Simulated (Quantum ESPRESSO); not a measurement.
Write the native input for Quantum ESPRESSO 7.5 that does the following.

* Task: single point
* Functional: PBE0
* Potentials or basis: SG15 PBE 1.2
* Cutoff: 1197 eV
* Density cutoff: 4789 eV
* k mesh: 4 × 4 × 4
* Occupations: fixed
* Spin: no spin polarisation
* Share of exact exchange: 0.25
* q mesh for exact exchange: 4 × 4 × 4
* Cutoff for exact exchange: 2394.6 eV
* Mixing beta: 0.5
* Most SCF iterations: 120
* SCF threshold: 1e-07 Ry

MgO:

```
CELL_PARAMETERS angstrom
0.00000 2.09700 2.09700
2.09700 0.00000 2.09700
2.09700 2.09700 0.00000
ATOMIC_POSITIONS crystal
Mg 0.00000 0.00000 0.00000
O 0.50000 0.50000 0.50000
```

The cell is a database's computed one.

These files were run (other wordings do the same):

pw.in

```
&CONTROL
  calculation = 'scf'
  prefix = 'pwscf'
  outdir = './tmp'
  pseudo_dir = './pseudo'
  tprnfor = .true.
  disk_io = 'nowf'
/
&SYSTEM
  ibrav = 0
  nat = 2
  ntyp = 2
  ecutwfc = 88
  nbnd = 12
  input_dft = 'pbe0'
  occupations = 'fixed'
  nqx1 = 4
  nqx2 = 4
  nqx3 = 4
  ecutfock = 176
  exx_fraction = 0.25
/
&ELECTRONS
  conv_thr = 1d-07
  electron_maxstep = 120
  mixing_beta = 0.5
  adaptive_thr = .true.
/
ATOMIC_SPECIES
Mg    24.3050 Mg_ONCV_PBE-1.2.upf
O     15.9990 O_ONCV_PBE-1.2.upf
CELL_PARAMETERS angstrom
   0.0000000000    2.0970013927    2.0970013927
   2.0970013927    0.0000000000    2.0970013927
   2.0970013927    2.0970013927    0.0000000000
ATOMIC_POSITIONS crystal
Mg     0.0000000000    0.0000000000    0.0000000000
O      0.5000000000    0.5000000000    0.5000000000
K_POINTS automatic
4 4 4 0 0 0
```

Potentials or basis: SG15 PBE 1.2.

Run with:

```console
$ OMP_NUM_THREADS=1 mpirun -n 2 pw.x -nk 2 -in pw.in > pw.out
```

Results of the run:

- Band gap on the k mesh: 7.34 eV, direct

Caveat: the k mesh is coarse (spacing up to 0.65 Å⁻¹), so the values aren't converged, least of all with exact exchange.

Run time: 75 s on 2 MPI ranks on Arm Neoverse V1, with other jobs on the host, peak memory 0.44 GiB a rank.
